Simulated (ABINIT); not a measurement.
Here is an ABINIT 10.8.3 (patched build) calculation.

File run.abi:

```
# Datasets: one volume each
ndtset 7
getwfk -1
scalecart1 3*0.9795861087
scalecart2 3*0.9864848297
scalecart3 3*0.9932883884
scalecart4 3*1.0000000000
scalecart5 3*1.0066227096
scalecart6 3*1.0131594038
scalecart7 3*1.0196128224

# Pseudopotentials
pp_dirpath "./"
pseudos "Sb.GGA_PBE-JTH.xml, Y.GGA_PBE-JTH.xml"

# Structure
acell 3*1.0
rprim
     0.0000000000     5.8487023557     5.8487023557
     5.8487023557     0.0000000000     5.8487023557
     5.8487023557     5.8487023557     0.0000000000
ntypat 2
znucl 51 39
natom 2
typat 1 2
xred
     0.0000000000     0.0000000000     0.0000000000
     0.5000000000     0.5000000000     0.5000000000

# Plane-wave basis
ecut 15.0
pawecutdg 30.0

# k points
kptopt 1
ngkpt 8 8 8
nshiftk 1
shiftk 0.0 0.0 0.0

# Exchange and correlation
ixc 11

# Bands and occupations
nband 17
occopt 3
tsmear 0.00183747

# SCF cycle
nstep 100
tolvrs 1.0e-9

# Output
iomode 3
prtwf 1
prtden 0
prteig 0
prtebands 0
enunit 2
```

Potentials or basis: JTH PAW PBE v2.0.

Launch:

```sh
$ abinit run.abi > log 2>&1
```

Problem. Predict the equilibrium volume.

Solution. 29.86 Å³/atom.

Problem. Predict the pressure derivative of the bulk modulus.

Solution. 4.0.

Problem. What does it give for the bulk modulus?

Solution. 61 GPa.

Energy against volume, from the lowest point:
```tsv
volume (Å³/atom)	energy (meV/atom)
27.868	27.79
28.461	13.08
29.054	3.95
29.647	0.00
30.240	0.62
30.833	5.35
31.426	13.97
```

Caveat: the cutoff is too short for stress, so the log's stress isn't used; pressures at fixed basis lie under the slope of the energies. The run has no spin-orbit coupling, so splittings on Sb are missing.

Time and hardware: the PBE equation of state behind this (2 atoms in its input) took 95 s (wall time) on one thread of Arm Neoverse V2. The host was shared, so the time is rough.
